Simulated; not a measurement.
**BP: how the free axis answers a strain**

BP, P6_3mc, a = 3.200 Å, c = 5.306 Å. This isn't the usual stable structure of the compound. The program: PBE, PAW, 420 eV, Γ-centred 12×12×6 mesh on 4 atoms, Gaussian smearing 0.02 eV; no spin polarisation. Series: biaxial strain in the a-b plane, c and atoms relaxed; x is the strain in per cent. y is the change of c in per cent of 5.306 Å.

```tsv
x (%)	y (%)
-3.0	0.37
-2.0	0.24
-1.0	0.11
0.0	0.00
1.0	-0.10
2.0	-0.19
3.0	?
```

Problem. Fit y = c1 x + c2 x² to the other rows, say what c1 measures, and predict the missing y.

Solution. Least squares on the rows shown. y = −0.1065 x + 0.005769 x². With no stress along c, c1 = −2C13/C33 = -0.106. At x = 3.0 the fit asked for gives -0.27 %. The run gave -0.27 %, the same to the digits shown.

Time and hardware: 14 of the runs behind this (inputs of 4 atoms) took 5.4 to 48 s of wall time each (median 9.5 s), on one thread of Arm Neoverse V1. The hosts were shared with other jobs. The program was a development build.
